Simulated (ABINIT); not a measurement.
The system is ScF3.

```
CELL_PARAMETERS angstrom
4.01245 0.00000 0.00000
0.00000 4.01245 0.00000
0.00000 0.00000 4.01245
ATOMIC_POSITIONS crystal
Sc 0.00000 0.00000 0.00000
F 0.00000 0.00000 0.50000
F 0.00000 0.50000 0.00000
F 0.50000 0.00000 0.00000
```

```yaml
Program: ABINIT 10.8.3 (patched build)
Task: relaxation of cell and atoms
Functional: PBE
Potentials_or_basis: JTH PAW PBE v2.0
Cutoff: 626 eV
k_mesh: 5 × 5 × 5
Occupations: fermi-dirac, width 0.05 eV
Spin: no spin polarisation
```

At the start: pressure 4.0 GPa; volume 16.15 Å³/atom.

Question: How do energy, volume and symmetry change on relaxing?

Answer: Over 4 steps the energy falls by 8.0 meV/atom and the volume is 16.82 Å³/atom (+4.1 %); space group Pm-3m (No. 221, to 0.05 Å).

Step by step:
```tsv
step	energy change (eV)	largest force (eV/Å)	pressure (GPa)	volume (Å³)
1	0.0000	0.0000	3.96	64.60
2	-0.0163	0.0000	2.70	65.38
3	-0.0318	0.0000	0.14	67.16
4	-0.0319	0.0000	0.00	67.26
```

Final structure:
```
Sc F
1.0
     4.06683    0.00000    0.00000
     0.00000    4.06683    0.00000
     0.00000    0.00000    4.06683
Sc F
1 3
Cartesian
  0.0000 0.0000 0.0000
  0.0000 0.0000 2.0334
  0.0000 2.0334 0.0000
  2.0334 0.0000 0.0000
```

Caveat: the atomic spheres overlap.

Timing: the PBE cell relaxation behind this (4 atoms in its input) needed 2.5 min (wall time) on one thread of Intel Xeon at 2.7 GHz. Command: `abinit run.abi > log 2>&1`. The host was shared with other jobs, which can slow a run.
